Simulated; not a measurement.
EuS:

```xyz
2
Lattice="0.0000 2.9785 2.9785 2.9785 0.0000 2.9785 2.9785 2.9785 0.0000" Properties=species:S:1:pos:R:3 pbc="T T T"
Eu    0.0000    0.0000    0.0000
S     2.9785    2.9785    2.9785
```

| Quantity | Value |
| --- | --- |
| Program | unnamed code |
| Task | relaxation of cell and atoms |
| Functional | RPBE |
| Dispersion | D4 |
| Potentials or basis | built-in PAW |
| Cutoff | 420 eV (not typed: the program's choice for these potentials) |
| k mesh | 8 × 8 × 8 |
| Occupations | fermi-dirac, width 0.05 eV |
| Spin | collinear spin, ferromagnetic start |
| Starting moments | [7.0, 0.0] μB |

At the start: volume 26.42 Å³/atom.

Q: How do energy, volume and symmetry change on relaxing?

A: It ends after 5 steps and the volume is 24.44 Å³/atom (-7.5 %); space group Fm-3m (No. 225, to 0.05 Å); moment 6.97 μB per cell.

Step by step:
| step | energy change (eV) | largest force (eV/Å) | volume (Å³) |
| --- | --- | --- | --- |
| 1 | 0.0000 | 0.0000 | 52.85 |
| 2 | -0.0441 | 0.0000 | 48.16 |
| 3 | -0.0455 | 0.0000 | 48.99 |
| 4 | -0.0456 | 0.0000 | 48.89 |
| 5 | -0.0442 | 0.0000 | 48.89 |

Final structure:
```
CELL_PARAMETERS angstrom
0.00000 2.90219 2.90219
2.90219 0.00000 2.90219
2.90219 2.90219 0.00000
ATOMIC_POSITIONS crystal
Eu 0.00000 0.00000 0.00000
S 0.50000 0.50000 0.50000
```

Caveat: the plane-wave basis is chosen anew once the cell has moved, so the energies of steps on either side of that aren't comparable; a cell with one magnetic atom can't hold antiferromagnetic order, which such compounds often take; without U or exact exchange the f levels are misplaced, which can close gaps and shift moments and volumes; the PAW data sets come from PBE, with cores solved anew for the run's functional, which leaves a small shift of forces and pressure.

Run time: the RPBE+D4 cell relaxation behind this (2 atoms in its input) took 10 s of wall time on 2 threads of Arm Neoverse V1, with a peak memory of 0.36 GiB. Command: `dft run input.yaml --threads 2 --pin off --max-ram 5120MiB --backend cpu --events-out ev --progress --plain --runs-dir out`. The host was shared with other jobs. The program was a development build.
